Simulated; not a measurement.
A plane-wave DFT run (scalar-relativistic PAW potentials unless the input names others): input and command.

```yaml
crystal:
  lattice:
    - [2.5043488457, 0.0, 0.0]
    - [-1.2521744229, 2.1688297203, 0.0569317802]
    - [0.0, 0.1842512614, 7.0190956742]
  atoms:
    - { symbol: B, position: [0.3333333333, 0.6666666667, 0.25] }
    - { symbol: B, position: [0.6666666667, 0.3333333333, 0.75] }
    - { symbol: "N", position: [0.3333333333, 0.6666666667, 0.75] }
    - { symbol: "N", position: [0.6666666667, 0.3333333333, 0.25] }
basis:
  ecutwfc: 420
kpoints:
  mp_grid: { grid: [12, 12, 4] }
hamiltonian:
  xc: pbesol
scf:
  max_iter: 75
output:
  forces: true
  eigenvalues: true
  stress: true
```

```bash
dft run input.yaml --threads 1 --pin off --max-ram 2560MiB --backend cpu --events-out ev --progress --plain --runs-dir out
```

Question: What is wrong with this input?

Answer: The program refuses it, because of no occupation method (scf.occupations: {"method": "gaussian", "width": 0.05} → not typed). With the sound run's settings it is accepted.

Abridged log:
```
Error: YAML parse error: `scf.occupations.method` is required: fixed only where the cell keeps a band gap throughout the run, explicit beside scf.occupations.values (under evaluate: without them), else a smearing such as fermi_dirac (scf.occupations.width is optional; its entry in the input reference gives the default)
```